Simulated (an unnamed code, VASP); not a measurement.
# CsH in VASP and in the unnamed code

```
CELL_PARAMETERS angstrom
0.00000 2.90016 2.90016
2.90016 0.00000 2.90016
2.90016 2.90016 0.00000
ATOMIC_POSITIONS crystal
Cs 0.00000 0.00000 0.00000
H 0.50000 0.50000 0.50000
```

Alike in both runs: task single point; functional PBE; k mesh 6 × 6 × 6; occupations gaussian, width 0.1 eV; no spin polarisation.

|  | VASP | unnamed code |
| --- | --- | --- |
| version | VASP 6.6.1 | unnamed code |
| potentials or method | VASP PAW PBE potentials, release 64 (Cs_sv, H) | scalar-relativistic, plane waves, PAW |
| plane-wave cutoff (eV) | 520 | 420 |
| valence electrons in the cell | 10 | 10 |

```csv
,VASP,unnamed code,unnamed code less VASP
gap on the k mesh at the Fermi level (eV),1.82,1.87,+0.042
least direct gap on the mesh (eV),1.82,1.87,+0.042
pressure (GPa),5.2,5.0,-0.15
```

Caveats: spin-orbit coupling is left out, which moves the levels of the heavy elements. A k mesh can miss the band edges.

Cost of the runs:

- unnamed code: 5 s of wall time on 1 thread (processor not recorded), started by `dft run input.yaml --threads 1 --pin off --max-ram 1331MiB --backend cpu --events-out ev --progress --plain --runs-dir out`.

Each time is that of a single run on a shared host, so it is rough. A time includes anything else that the run computed. The unnamed code was a development build.
